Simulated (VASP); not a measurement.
The system is La2C3.

```
La C
1.0
    -4.40850    4.40850    4.40850
     4.40850   -4.40850    4.40850
     4.40850    4.40850   -4.40850
La C
8 12
Direct
  0.10600 0.10600 0.10600
  0.89400 0.50000 0.00000
  0.50000 0.00000 0.39400
  0.00000 0.89400 0.50000
  0.39400 0.50000 0.00000
  0.60600 0.60600 0.60600
  0.00000 0.39400 0.50000
  0.50000 0.00000 0.89400
  0.25000 0.55000 0.30000
  0.45000 0.25000 0.70000
  0.75000 0.95000 0.20000
  0.05000 0.75000 0.80000
  0.30000 0.25000 0.55000
  0.70000 0.45000 0.25000
  0.20000 0.75000 0.95000
  0.80000 0.05000 0.75000
  0.75000 0.80000 0.05000
  0.55000 0.30000 0.25000
  0.25000 0.70000 0.45000
  0.95000 0.20000 0.75000
```

```yaml
Program: VASP 6.6.1
Task: relaxation of cell and atoms
Functional: LDA
Potentials_or_basis: VASP PAW LDA potentials, release 64 (La, C)
Cutoff: 600 eV
k_mesh: 6 × 6 × 6
Occupations: methfessel-paxton, width 0.1 eV
Spin: no spin polarisation
```

At the start: pressure -6.0 GPa; volume 17.14 Å³/atom.

**Question.** Where does the relaxation end?

**Answer.** Over 8 steps the energy falls by 20.2 meV/atom and the volume is 16.10 Å³/atom (-6.1 %); space group I-43d (No. 220, to 0.05 Å).

The path:
```csv
step,energy change (eV),largest force (eV/Å),pressure (GPa),volume (Å³)
1,0.0000,0.0833,-6.00,342.71
2,0.0529,2.6007,6.94,311.88
3,-0.3012,1.1246,-0.35,327.44
4,0.0380,1.9008,1.96,309.71
5,-0.4042,0.0568,0.13,321.72
6,-0.4043,0.0284,0.15,321.56
7,-0.4041,0.0480,-0.24,322.44
8,-0.4045,0.0042,-0.01,321.92
```

Final structure:
```
CELL_PARAMETERS angstrom
-4.31747 4.31747 4.31747
4.31747 -4.31747 4.31747
4.31747 4.31747 -4.31747
ATOMIC_POSITIONS crystal
La 0.10583 0.10583 0.10583
La 0.89417 0.50000 0.00000
La 0.50000 0.00000 0.39417
La 0.00000 0.89417 0.50000
La 0.39417 0.50000 0.00000
La 0.60583 0.60583 0.60583
La 0.00000 0.39417 0.50000
La 0.50000 0.00000 0.89417
C 0.25000 0.54852 0.29852
C 0.45148 0.25000 0.70148
C 0.75000 0.95148 0.20148
C 0.04852 0.75000 0.79852
C 0.29852 0.25000 0.54852
C 0.70148 0.45148 0.25000
C 0.20148 0.75000 0.95148
C 0.79852 0.04852 0.75000
C 0.75000 0.79852 0.04852
C 0.54852 0.29852 0.25000
C 0.25000 0.70148 0.45148
C 0.95148 0.20148 0.75000
```

Timing: the LDA cell relaxation behind this (20 atoms in its input) took 10 min of wall time on 8 MPI ranks of AMD EPYC 9R45 (Zen 5). Launch command: `mpirun -np 8 vasp_std > vasp.out`. The host was shared, so the time is rough.
